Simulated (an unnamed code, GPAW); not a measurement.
**Fitting the PBEsol energy curve of ZrPbO3**

```
Pb Zr O
1.0
     4.20893    0.00000    0.00000
     0.00000    4.20893    0.00000
     0.00000    0.00000    4.20893
Pb Zr O
1 1 3
Direct
  0.50000 0.50000 0.50000
  0.00000 0.00000 0.00000
  0.00000 0.50000 0.00000
  0.00000 0.00000 0.50000
  0.50000 0.00000 0.00000
```

The cell is a database's computed one, not the measured one.

The cell was scaled at fixed shape and fractions and run with GPAW, PAW data sets generated for this functional, cutoff 800 eV; PBEsol, k mesh 6 × 6 × 6 on the cell of 5 atoms, fermi-dirac occupations of 0.05 eV, no spin polarisation, no spin-orbit coupling. Energies are those that the program minimises, any entropy of the smearing included.

```tsv
V (Å³/atom)	energy over the lowest row (meV/atom)
14.0176	0.00
14.3159	1.08
14.6141	8.30
14.9123	21.06
15.2106	?
15.5088	60.83
15.8071	86.87
```

Question: Fit the third-order Birch-Murnaghan form, give V0, B0 and B′, and predict the energy left open.

Answer: With y = (V0/V)^(2/3), E = E0 + (9 V0 B0/16) [(y - 1)³ B′ + (y - 1)² (6 - 4y)]. Least squares through the rows shown give V0 = 14.1168 Å³/atom, E0 = -0.37 meV, B0 = 168.8 GPa (1 eV/Å³ = 160.218 GPa) and B′ = 4.31, with a largest miss of 0.01 meV. At V = 15.2106 the form with these constants gives 38.75 meV; the run gave 38.73 meV an atom. Other set-ups at this level, from all their volumes (Å³/atom, GPa): unnamed code, all-electron LAPW, scalar-relativistic: V0 14.202, B0 169.5.

Wall-clock times with 5 atoms in the input: PBEsol equation of state in the unnamed code, 76 s on 4 threads of Arm Neoverse V1. The hosts were shared with other jobs. The unnamed code was a development build.
